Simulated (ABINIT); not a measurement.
# Sn2Pt (Fm-3m) in ABINIT: single point with PBE

Aim: the single point of Sn2Pt with PBE.

All numbers are computed with ABINIT 10.8.3 (patched build); they aren't measurements. Logs are shortened: lines on timing, memory, paths and dates and some standing lists are left out, and cuts for length are marked. The log counts tension as positive stress, the text compression.

## 1. The crystal as given

It takes space group Fm-3m (No. 225, cubic). Conventional cell: a = 6.425 Å, b = 6.425 Å, c = 6.425 Å, α = 90.00°, β = 90.00°, γ = 90.00°. Around Pt (site symmetry m-3m) lie 8 Sn at 2.78 Å. Sn (site symmetry -43m) is surrounded by 4 Pt at 2.78 Å.

## 2. Single point, PBE

run.abi reads:

```
# Pseudopotentials
pp_dirpath "./"
pseudos "Pt.GGA_PBE-JTH.xml, Sn.GGA_PBE-JTH.xml"

# Structure
acell 3*1.0
rprim
     0.0000000000     6.0707451754     6.0707451754
     6.0707451754     0.0000000000     6.0707451754
     6.0707451754     6.0707451754     0.0000000000
ntypat 2
znucl 78 50
natom 3
typat 1 2 2
xred
     0.0000000000     0.0000000000     0.0000000000
     0.7500000000     0.7500000000     0.7500000000
     0.2500000000     0.2500000000     0.2500000000

# Plane-wave basis
ecut 16.0
pawecutdg 32.0
pawxcdev 0

# k points
kptopt 1
ngkpt 5 5 5
nshiftk 1
shiftk 0.0 0.0 0.0

# Exchange and correlation
ixc 11

# Bands and occupations
nband 23
occopt 3
tsmear 0.00183747

# SCF cycle
nstep 100
tolvrs 1.0e-9

# Output
iomode 3
prtwf 0
prtden 0
prteig 0
prtebands 0
enunit 1
```

Potentials or basis: JTH PAW PBE v2.0.

Started as:

```
> abinit run.abi > log 2>&1
```

run.abo:

```text
.Version 10.8.3 of ABINIT
 Symmetries : space group Fm -3 m (#225); Bravais cF (face-center cubic)
================================================================================
 Values of the parameters that define the memory need of the present run
     intxc =       0    ionmov =       0      iscf =      17    lmnmax =      18
     lnmax =       6     mgfft =      32  mpssoang =       3    mqgrid =    3001
     natom =       3  nloc_mem =       2    nspden =       1   nspinor =       1
    nsppol =       1      nsym =      48    n1xccc =       1    ntypat =       2
    occopt =       3   xclevel =       2
       mpw =        1386          nfft =       32768          nkpt =          10
 PAW method is used; the additional fine FFT grid is defined by:
   mgfftf=        45    nfftf =     91125
================================================================================
================================================================================

--------------------------------------------------------------------------------
------------- Echo of variables that govern the present computation ------------
--------------------------------------------------------------------------------
 -outvars: echo values of preprocessed input variables --------
            acell      1.0000000000E+00  1.0000000000E+00  1.0000000000E+00 Bohr
              amu      1.95080000E+02  1.18710000E+02
             ecut      1.60000000E+01 Hartree
           enunit           1
              ixc          11
         kptrlatt        5    0    0      0    5    0      0    0    5
          kptrlen      4.29266508E+01
            natom           3
            nband          23
            ngfft          32      32      32
          ngfftdg          45      45      45
             nkpt          10
            nstep         100
             nsym          48
           ntypat           2
           occopt           3
        pawecutdg      3.20000000E+01 Hartree
         pawxcdev           0
           prtden           0
        prtebands           0
           prteig           0
            prtwf           0
            rprim      0.0000000000E+00  6.0707451754E+00  6.0707451754E+00
                       6.0707451754E+00  0.0000000000E+00  6.0707451754E+00
                       6.0707451754E+00  6.0707451754E+00  0.0000000000E+00
          spgroup         225
           tolvrs      1.00000000E-09
           tsmear      1.83747000E-03 Hartree
            typat      1  2  2
           useylm           1
           xangst      0.0000000000E+00  0.0000000000E+00  0.0000000000E+00
                       4.8187499968E+00  4.8187499968E+00  4.8187499968E+00
                       1.6062499989E+00  1.6062499989E+00  1.6062499989E+00
            xcart      0.0000000000E+00  0.0000000000E+00  0.0000000000E+00
                       9.1061177631E+00  9.1061177631E+00  9.1061177631E+00
                       3.0353725877E+00  3.0353725877E+00  3.0353725877E+00
             xred      0.0000000000E+00  0.0000000000E+00  0.0000000000E+00
                       7.5000000000E-01  7.5000000000E-01  7.5000000000E-01
                       2.5000000000E-01  2.5000000000E-01  2.5000000000E-01
            znucl       78.00000   50.00000

================================================================================

 chkinp: Checking input parameters for consistency.

================================================================================
== DATASET  1 ==================================================================

--- !DatasetInfo
iteration_state: {dtset: 1, }
dimensions: {natom: 3, nkpt: 10, mband: 23, nsppol: 1, nspinor: 1, nspden: 1, mpw: 1386, }
cutoff_energies: {ecut:  16.0, pawecutdg:  32.0, }
electrons: {nelect:   3.80000000E+01, charge:   0.00000000E+00, occopt:   3.00000000E+00, tsmear:   1.83747000E-03, }
meta: {optdriver: 0, ionmov: 0, optcell: 0, iscf: 17, paral_kgb: 0, }
...

 Exchange-correlation functional for the present dataset will be:
  GGA: Perdew-Burke-Ernzerhof functional - ixc=11
  J.P.Perdew, K.Burke, M.Ernzerhof, PRL 77, 3865 (1996)

 Real(R)+Recip(G) space primitive vectors, cartesian coordinates (Bohr,Bohr^-1):
 R(1)=  0.0000000  6.0707452  6.0707452  G(1)= -0.0823622  0.0823622  0.0823622
 R(2)=  6.0707452  0.0000000  6.0707452  G(2)=  0.0823622 -0.0823622  0.0823622
 R(3)=  6.0707452  6.0707452  0.0000000  G(3)=  0.0823622  0.0823622 -0.0823622
 Unit cell volume ucvol=  4.4746184E+02 bohr^3
 Angles (23,13,12)=  6.00000000E+01  6.00000000E+01  6.00000000E+01 degrees

 Coarse grid specifications (used for wave-functions):

 getcut: wavevector=  0.0000  0.0000  0.0000  ngfft=  32  32  32
         ecut(hartree)=     16.000   => boxcut(ratio)=   2.06999

 Fine grid specifications (used for densities):
[... 63 lines left out ...]
lattice_vectors:
- [  0.0000000,   6.0707452,   6.0707452, ]
- [  6.0707452,   0.0000000,   6.0707452, ]
- [  6.0707452,   6.0707452,   0.0000000, ]
lattice_lengths: [   8.58533,    8.58533,    8.58533, ]
lattice_angles: [ 60.000,  60.000,  60.000, ] # degrees, (23, 13, 12)
lattice_volume:   4.4746184E+02
convergence: {deltae: -1.535E-11, res2:  4.761E-11, residm:  4.508E-05, diffor: null, }
etotal    :  -1.66492372E+02
entropy   :   0.00000000E+00
fermie    :   2.91136651E-01
cartesian_stress_tensor: # hartree/bohr^3
- [ -1.76939504E-04,   0.00000000E+00,   0.00000000E+00, ]
- [  0.00000000E+00,  -1.76939504E-04,   0.00000000E+00, ]
- [  0.00000000E+00,   0.00000000E+00,  -1.76939504E-04, ]
pressure_GPa:   5.2057E+00
xred      :
- [  0.0000E+00,   0.0000E+00,   0.0000E+00, Pt]
- [  7.5000E-01,   7.5000E-01,   7.5000E-01, Sn]
- [  2.5000E-01,   2.5000E-01,   2.5000E-01, Sn]
cartesian_forces: # hartree/bohr
- [  1.84810180E-30,  -1.84810180E-30,   1.84810180E-30, ]
- [ -9.24050901E-31,   9.24050901E-31,  -9.24050901E-31, ]
- [ -9.24050901E-31,   9.24050901E-31,  -9.24050901E-31, ]
force_length_stats: {min:   1.60050311E-30, max:   3.20100622E-30, mean:   2.13400415E-30, }
...

 Integrated electronic density in atomic spheres:
 ------------------------------------------------
 Atom  Sphere_radius  Integrated_density
    1        2.51622          8.69571373
    2        2.51086         11.97342688
    3        2.51086         11.97342688

================================================================================

 ----iterations are completed or convergence reached----

 Mean square residual over all n,k,spin=   34.746E-08; max=  45.082E-06
 reduced coordinates (array xred) for    3 atoms
       0.000000000000      0.000000000000      0.000000000000
       0.750000000000      0.750000000000      0.750000000000
       0.250000000000      0.250000000000      0.250000000000
 rms dE/dt=  1.5867E-29; max dE/dt=  3.3658E-29; dE/dt below (all hartree)
    1       0.000000000000      0.000000000000      0.000000000000
    2       0.000000000000      0.000000000000      0.000000000000
    3       0.000000000000      0.000000000000      0.000000000000

 cartesian coordinates (angstrom) at end:
    1      0.00000000000000     0.00000000000000     0.00000000000000
    2      4.81874999676243     4.81874999676243     4.81874999676243
    3      1.60624999892081     1.60624999892081     1.60624999892081

 cartesian forces (hartree/bohr) at end:
    1      0.00000000000000    -0.00000000000000     0.00000000000000
    2     -0.00000000000000     0.00000000000000    -0.00000000000000
    3     -0.00000000000000     0.00000000000000    -0.00000000000000
 frms,max,avg= 1.3068053E-30 1.8481018E-30   0.000E+00  0.000E+00  0.000E+00 h/b

 cartesian forces (eV/Angstrom) at end:
    1      0.00000000000000    -0.00000000000000     0.00000000000000
    2     -0.00000000000000     0.00000000000000    -0.00000000000000
    3     -0.00000000000000     0.00000000000000    -0.00000000000000
 frms,max,avg= 6.7198631E-29 9.5033216E-29   0.000E+00  0.000E+00  0.000E+00 e/A
 length scales=  1.000000000000  1.000000000000  1.000000000000 bohr
              =  0.529177210544  0.529177210544  0.529177210544 angstroms
 Fermi (or HOMO) energy (eV) =   7.92223   Average Vxc (eV)= -10.78138
 Eigenvalues (   eV  ) for nkpt=  10  k points:
 kpt#   1, nband= 23, wtk=  0.00800, kpt=  0.0000  0.0000  0.0000 (reduced coord)
 -14.05072  -14.05072  -13.94866  -13.94866  -13.94866  -13.80424  -13.80424  -13.80424
 -13.68646  -13.68646   -3.94079    2.54442    2.54442    2.54442    4.20269    4.20269
   5.02100   10.28682   10.28682   10.28682   10.64152   10.64152   10.64152
 prteigrs : prtvol=0 or 1, do not print more k-points.

--- !EnergyTerms
iteration_state     : {dtset: 1, }
comment             : Components of total free energy in Hartree
kinetic             :  3.12392554911665E+01
hartree             :  5.18473713504453E+01
xc                  : -1.66328239491364E+01
Ewald energy        : -1.28979700351758E+02
psp_core            :  7.07712176051258E+00
local_psp           : -1.45258096293448E+02
PAW spherical_terms :  3.42151198987376E+01
internal            : -1.66491752093480E+02
'-kT*entropy'       : -6.18635316041483E-04
total_energy        : -1.66492370728796E+02
total_energy_eV     : -4.53048820691033E+03
...

--- !EnergyTermsDC
iteration_state     : {dtset: 1, }
comment             : '"Double-counting" decomposition of free energy'
band_energy         : -8.10112316055201E+00
Ewald energy        : -1.28979700351758E+02
psp_core            :  7.07712176051258E+00
xc_dc               : -5.59925570260081E+01
PAW spherical_terms :  1.95045054577120E+01
internal            : -1.66491753320093E+02
'-kT*entropy'       : -6.18635316041483E-04
total_energy_dc     : -1.66492371955409E+02
total_energy_dc_eV  : -4.53048824028817E+03
...

--- !EnergyTermsWithPAWCore
iteration_state     : {dtset: 1, }
comment             : 'Components of total free energy, including PAW core contributions'
Total energy        : -3.07684596450373E+04
Total energy DC     : -3.07684596462639E+04
Total energy (eV)   : -8.37252439594989E+05
Total energy DC (eV): -8.37252439628367E+05
...

 Cartesian components of stress tensor (hartree/bohr^3)
  sigma(1 1)= -1.76939504E-04  sigma(3 2)=  0.00000000E+00
  sigma(2 2)= -1.76939504E-04  sigma(3 1)=  0.00000000E+00
  sigma(3 3)= -1.76939504E-04  sigma(2 1)=  0.00000000E+00

-Cartesian components of stress tensor (GPa)         [Pressure=  5.2057E+00 GPa]
- sigma(1 1)= -5.20573993E+00  sigma(3 2)=  0.00000000E+00
- sigma(2 2)= -5.20573993E+00  sigma(3 1)=  0.00000000E+00
- sigma(3 3)= -5.20573993E+00  sigma(2 1)=  0.00000000E+00

== END DATASET(S) ==============================================================
================================================================================

 -outvars: echo values of variables after computation  --------
            acell      1.0000000000E+00  1.0000000000E+00  1.0000000000E+00 Bohr
           etotal     -1.6649237196E+02
            fcart      1.8481018017E-30 -1.8481018017E-30  1.8481018017E-30
                      -9.2405090086E-31  9.2405090086E-31 -9.2405090086E-31
                      -9.2405090086E-31  9.2405090086E-31 -9.2405090086E-31
            rprim      0.0000000000E+00  6.0707451754E+00  6.0707451754E+00
                       6.0707451754E+00  0.0000000000E+00  6.0707451754E+00
                       6.0707451754E+00  6.0707451754E+00  0.0000000000E+00
           strten     -1.7693950379E-04 -1.7693950379E-04 -1.7693950379E-04
                       0.0000000000E+00  0.0000000000E+00  0.0000000000E+00
           xangst      0.0000000000E+00  0.0000000000E+00  0.0000000000E+00
                       4.8187499968E+00  4.8187499968E+00  4.8187499968E+00
                       1.6062499989E+00  1.6062499989E+00  1.6062499989E+00
             xred      0.0000000000E+00  0.0000000000E+00  0.0000000000E+00
                       7.5000000000E-01  7.5000000000E-01  7.5000000000E-01
                       2.5000000000E-01  2.5000000000E-01  2.5000000000E-01
 Calculation completed.
```

It took 22 s on 1 thread of Intel Xeon Platinum 8488C (Sapphire Rapids), shared host; peak memory 0.11 GiB.

Results:

```
Free energy                                           : -4530.4882 eV
Band gap on the k mesh                                : none (metal or under the smearing width)
Valence electrons inside the program's atomic spheres : Pt 8.70; Sn 11.97
```

Levels at points of the mesh, in eV from the Fermi level:
```csv
k point,band 16,band 17,band 18,band 19,band 20,band 21,band 22,band 23
"(0.00, 0.00, 0.00)",-3.72,-2.90,2.36,2.36,2.36,2.72,2.72,2.72
```

Caveat: the cutoff is too short for stress, so the log's stress isn't used. The run has no spin-orbit coupling, so splittings on Pt are missing.
